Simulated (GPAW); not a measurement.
# H2W4S9 in GPAW: a series of runs, part 2 of 2

GPAW 26.7.0. Earlier steps stand in the parts before.

## 3. Adsorb, PBE+D3(BJ)+ATM

run.py

```python
import numpy as np
from ase.calculators.mixing import SumCalculator
from ase.dft.bandgap import bandgap
from ase.io import read, write
from dftd3.ase import DFTD3
from gpaw import GPAW, PW

atoms = read('H2W4S9.xyz')
atoms.pbc = (True, True, False)

calc = GPAW(mode=PW(450),
            xc='PBE',
            kpts={'size': (4, 4, 1), 'gamma': True},
            occupations={'name': 'fermi-dirac', 'width': 0.05},
            nbands=95,
            convergence={'density': 1e-05, 'energy': 1e-05},
            maxiter=150,
            poissonsolver={'dipolelayer': 'xy'},
            txt='gpaw.txt')
atoms.calc = SumCalculator([calc, DFTD3(damping='d3bj', params_tweaks=dict(method='pbe', atm=True))])
energy = atoms.get_potential_energy()
forces = atoms.get_forces()
calc.write('gs.gpw')
write('result.traj', atoms)
print(f'Energy: {energy:.6f} eV')
print('Forces (eV/A):')
print(forces.round(4))
print('Fermi level:', round(calc.get_fermi_level(), 4), 'eV')
print(f'Gap: {bandgap(calc)[0]:.4f} eV, direct: {bandgap(calc, direct=True)[0]:.4f} eV')

v = calc.get_electrostatic_potential().mean(axis=(0, 1))
z = np.arange(len(v)) * atoms.cell[2, 2] / len(v)
ef = calc.get_fermi_level()
np.savetxt('planar.dat', np.c_[z, v], fmt='%.4f')
below, above = np.interp([1.5, atoms.cell[2, 2] - 1.5], z, v) - ef
print(f'Work functions: bottom {below:.4f} eV, top {above:.4f} eV')
print('Dipole moment:', *calc.get_dipole_moment().round(5), 'e A')

slab, molecule = atoms[:12], atoms[12:]
molecule.set_initial_magnetic_moments([0.0, 0.0, 0.0])
c1 = GPAW(mode=PW(450),
          xc='PBE',
          kpts={'size': (4, 4, 1), 'gamma': True},
          occupations={'name': 'fermi-dirac', 'width': 0.05},
          nbands=-12,
          convergence={'density': 1e-05, 'energy': 1e-05},
          maxiter=150,
          poissonsolver={'dipolelayer': 'xy'},
          txt='slab.txt')
slab.calc = SumCalculator([c1, DFTD3(damping='d3bj', params_tweaks=dict(method='pbe', atm=True))])
c2 = GPAW(mode=PW(450),
          xc='PBE',
          kpts={'size': (4, 4, 1), 'gamma': True},
          occupations={'name': 'fermi-dirac', 'width': 0.01},
          nbands=-6,
          convergence={'density': 1e-05, 'energy': 1e-05},
          maxiter=150,
          poissonsolver={'dipolelayer': 'xy'},
          txt='molecule.txt')
molecule.calc = SumCalculator([c2, DFTD3(damping='d3bj', params_tweaks=dict(method='pbe', atm=True))])
e1, e2 = slab.get_potential_energy(), molecule.get_potential_energy()
print(f'Slab {e1:.6f} eV, molecular layer {e2:.6f} eV, interaction {energy - e1 - e2:.6f} eV')
drho = calc.get_pseudo_density() - c1.get_pseudo_density() - c2.get_pseudo_density()
area = np.linalg.norm(np.cross(*atoms.cell[:2]))
np.savetxt('rearranged.dat', np.c_[np.arange(drho.shape[2]) * atoms.cell[2, 2] / drho.shape[2], drho.mean(axis=(0, 1)) * area], fmt='%.5f')
v1 = c1.get_electrostatic_potential().mean(axis=(0, 1))
print(f'Top work function of the bare slab: {np.interp(atoms.cell[2, 2] - 1.5, z, v1) - c1.get_fermi_level():.4f} eV')
```

H2W4S9.xyz

```xyz
15
Lattice="6.3160015371 -0.0000000000 0.0000000000 -3.1580007687 5.4698177815 0.0000000000 0.0000000000 0.0000000000 23.1567553070" Properties=species:S:1:pos:R:3 pbc="T T T"
S      3.1580007685      1.8232725938      8.0000000000
S      1.5790003842      4.5581814846      8.0000000000
S      0.0000000000      1.8232725938      8.0000000000
S     -1.5790003844      4.5581814846      8.0000000000
W      1.5790003842      0.9116362969      9.5839758100
W     -0.0000000001      3.6465451877      9.5839758100
W      4.7370011528      0.9116362969      9.5839758100
W      3.1580007684      3.6465451877      9.5839758100
S      3.1580007685      1.8232725938     11.1303553070
S      1.5790003842      4.5581814846     11.1303553070
S      0.0000000000      1.8232725938     11.1303553070
S     -1.5790003844      4.5581814846     11.1303553070
S      2.5555582857      2.7507273903     13.9235553070
H      1.5790003842      2.7349088908     14.9367553070
H      1.5790003842      2.7349088908     12.9103553070
```

Potentials or basis: GPAW PAW data sets (gpaw-data 1.2.1), pw.

Run with:

```bash
OMP_NUM_THREADS=1 python run.py
```

gpaw.txt:

```text
__  _  _
 | _ |_)|_||  |
 |__||  | ||/\| - 26.7.0

Input parameters:
  mode=PW(ecut=450.00000000000006),
  convergence={'density': 1e-05, 'energy': 1e-05},
  kpts=MonkhorstPack(size=(4, 4, 1), gamma=True),
  maxiter=150,
  nbands=95,
  occupations=Occupations(name='fermi-dirac', width=0.05),
  poissonsolver=PoissonSolver(dipolelayer='xy'),
  xc=XC(name='PBE')

Diagonalizing LCAO Hamiltonian
Converting LCAO to pw mode

                H
                  S
                H
          S      S

            S      S
             W      W
          S    W S    W

            S      S

Atoms  # Å, Bohr magnetons
|    | symbol |         x |        y |         z |    initial magnetic moments |
|----|--------|-----------|----------|-----------|-----------------------------|
|  0 |      S |  3.158001 | 1.823273 |  8.000000 | ( 0.0000,  0.0000,  0.0000) |
|  1 |      S |  1.579000 | 4.558181 |  8.000000 | ( 0.0000,  0.0000,  0.0000) |
|  2 |      S |  0.000000 | 1.823273 |  8.000000 | ( 0.0000,  0.0000,  0.0000) |
|  3 |      S | -1.579000 | 4.558181 |  8.000000 | ( 0.0000,  0.0000,  0.0000) |
|  4 |      W |  1.579000 | 0.911636 |  9.583976 | ( 0.0000,  0.0000,  0.0000) |
|  5 |      W | -0.000000 | 3.646545 |  9.583976 | ( 0.0000,  0.0000,  0.0000) |
|  6 |      W |  4.737001 | 0.911636 |  9.583976 | ( 0.0000,  0.0000,  0.0000) |
|  7 |      W |  3.158001 | 3.646545 |  9.583976 | ( 0.0000,  0.0000,  0.0000) |
|  8 |      S |  3.158001 | 1.823273 | 11.130355 | ( 0.0000,  0.0000,  0.0000) |
|  9 |      S |  1.579000 | 4.558181 | 11.130355 | ( 0.0000,  0.0000,  0.0000) |
| 10 |      S |  0.000000 | 1.823273 | 11.130355 | ( 0.0000,  0.0000,  0.0000) |
| 11 |      S | -1.579000 | 4.558181 | 11.130355 | ( 0.0000,  0.0000,  0.0000) |
[... 182 lines left out ...]
|iter:  14| |  -99.680798c| -6.39 | -4.62 |
|iter:  15| |  -99.680798c| -6.75 | -5.06c|
|iter:  16| |  -99.680798c| -7.12 | -5.49c|
|iter:  17| |  -99.680798c| -7.43c| -5.96c|

Converged in 17 steps
Energy contributions relative to reference atoms: (reference = -1852830.246023)

Energy contributions:
  Kinetic:          87.582715
  Coulomb:         -95.930575
  Zero:              0.394875
  External:          0.000000
  Xc:              -91.727813
  Entropy:          -0.000000
  Spinorbit:         0.000000
  ----------------------------
  Free energy:     -99.680798
  Extrapolated:    -99.680798

dipole moment: (-0.962971, 0.522091, 0.016695)  # |e|*Ang

Fermi level: -0.687
Eigenvalues  # (at kpt = [0.000, 0.000, 0.000])
| band index |      eig [eV] | occ [0-2] |
|------------|---------------|-----------|
|          0 |       -75.481 |     2.000 |
|        ... |               |           |
|         48 |        -2.956 |     2.000 |
|         49 |        -2.955 |     2.000 |
|         50 |        -2.949 |     2.000 |
|         51 |        -2.730 |     2.000 |
|         52 |        -2.662 |     2.000 |
|         53 |        -2.624 |     2.000 |
[... 8 lines left out ...]
|         62 |         1.421 |     0.000 |
|         63 |         1.624 |     0.000 |
|        ... |               |           |
|         94 |         7.576 |     0.000 |

Gap: 2.170 eV
Transition (v -> c):
  (s=0, k=0, n=55, [0.00, 0.00, 0.00]) -> (s=0, k=8, n=56, [0.50, 0.25, 0.00])
Direct/indirect transitions are different
Direct gap: 2.339 eV
Transition at: (s=0, k=6, n=55, [0.25, 0.50, 0.00])
vacuum-level: 3.954  # V
Workfunctions: 4.598, 4.685 eV (top, bottom)

Forces  # eV/Ang
|        x |        y |        z |
|----------|----------|----------|
|  0.00567 | -0.00418 | -0.05791 |  # S    0
| -0.00007 |  0.00354 | -0.04610 |  # S    1
|  0.00137 | -0.00220 | -0.03257 |  # S    2
| -0.00021 |  0.00084 | -0.04265 |  # S    3
|  0.04116 |  0.00535 | -0.62176 |  # W    4
|  0.00639 |  0.03550 | -0.68528 |  # W    5
| -0.05100 | -0.00491 | -0.71907 |  # W    6
| -0.01031 |  0.00066 | -0.65903 |  # W    7
|  0.27444 | -0.17994 |  0.14193 |  # S    8
| -0.04345 |  0.17095 |  0.48873 |  # S    9
| -0.05158 | -0.01165 |  0.65117 |  # S   10
|  0.00448 | -0.00024 |  0.68645 |  # S   11
| -1.58293 | -0.11285 |  0.50228 |  # S   12
|  0.73904 |  0.11433 | -0.72837 |  # H   13
|  0.66704 | -0.01517 |  1.12232 |  # H   14

# Writing to gs.gpw (mode='')
```

stdout:

```text
Energy: -103.679764 eV
Forces (eV/A):
[[ 5.3000e-03 -3.8000e-03  5.1700e-02]
 [ 1.0000e-04  3.0000e-03  6.3200e-02]
 [ 1.7000e-03 -2.0000e-03  7.6500e-02]
 [-4.0000e-04  8.0000e-04  6.6100e-02]
 [ 4.2100e-02  8.8000e-03 -6.0250e-01]
 [ 9.1000e-03  3.4000e-02 -6.6680e-01]
 [-5.2100e-02 -4.4000e-03 -7.0170e-01]
 [-1.2700e-02 -1.5000e-03 -6.3940e-01]
 [ 2.7280e-01 -1.7870e-01  5.0400e-02]
 [-4.2100e-02  1.6700e-01  4.0270e-01]
 [-4.7400e-02 -9.0000e-03  5.6750e-01]
 [ 1.4000e-03 -1.5000e-03  6.0350e-01]
 [-1.5811e+00 -1.1180e-01  3.7910e-01]
 [ 7.3800e-01  1.1430e-01 -7.4120e-01]
 [ 6.6520e-01 -1.5200e-02  1.0911e+00]]
Fermi level: -0.6873 eV
Gap: 2.1699 eV, direct: 2.3391 eV
Work functions: bottom 4.6851 eV, top 4.5975 eV
Dipole moment: -0.96297 0.52209 0.01669 e A
Slab -92.597612 eV, molecular layer -11.082391 eV, interaction 0.000239 eV
Top work function of the bare slab: 4.7116 eV
```

slab.txt:

```text
SCF iterations
|iter     | |      energy | eigst |  dens |
|---------|-|-------------|-------|-------|
|iter:   1| |  -90.064753 | +0.24 |       |
|iter:   2| |  -90.084729 | -1.10 | -1.17 |
|iter:   3| |  -89.406785 | -1.05 | -1.22 |
|iter:   4| |  -88.943679 | -1.45 | -1.46 |
[... 38 lines left out ...]
|         44 |        -3.603 |     2.000 |
|         45 |        -3.248 |     2.000 |
|         46 |        -3.248 |     2.000 |
|         47 |        -3.248 |     2.000 |
|         48 |        -2.954 |     2.000 |
|         49 |        -2.954 |     2.000 |
[... 8 lines left out ...]
|         58 |         1.130 |     0.000 |
|         59 |         1.368 |     0.000 |
|        ... |               |           |
|         63 |         2.067 |     0.000 |

Gap: 2.245 eV
Transition (v -> c):
  (s=0, k=0, n=51, [0.00, 0.00, 0.00]) -> (s=0, k=2, n=52, [0.50, 0
```

Wall time 12 min (1 thread of Intel Xeon Platinum 8259CL at 2.50GHz (Skylake/Cascade Lake), shared host); peak memory 1.2 GiB.

What came out:

```yaml
Free_energy: -103.6798 eV
Largest_force: 1.630 eV/Å
Band_gap_on_the_k_mesh: 2.17 eV, indirect (least direct gap 2.34 eV)
Interaction_energy_at_frozen_geometry: 0.00 eV
Dispersion_energy_per_atom: -0.267 eV
Dipole_across_the_slab: 0.02 e·Å
Ionisation_potential_of_the_upper_face: 5.63 eV
Electron_affinity_of_the_upper_face: 3.46 eV
Work_function_of_the_upper_face: 4.60 eV
Work_function_of_the_lower_face: 4.69 eV
```

Forces in eV/Å, atoms in the order of the input:
```
S    0.005 -0.004  0.052
S    0.000  0.003  0.063
S    0.002 -0.002  0.076
S    0.000  0.001  0.066
W    0.042  0.009 -0.603
W    0.009  0.034 -0.667
W   -0.052 -0.004 -0.702
W   -0.013 -0.001 -0.639
S    0.273 -0.179  0.050
S   -0.042  0.167  0.403
S   -0.047 -0.009  0.567
S    0.001 -0.002  0.604
S   -1.581 -0.112  0.379
H    0.738  0.114 -0.741
H    0.665 -0.015  1.091
```

Caveat: the Fermi level lies in a gap; these data sets are soft for forces on short bonds; spin-orbit coupling is left out, which moves the levels of the heavy elements.
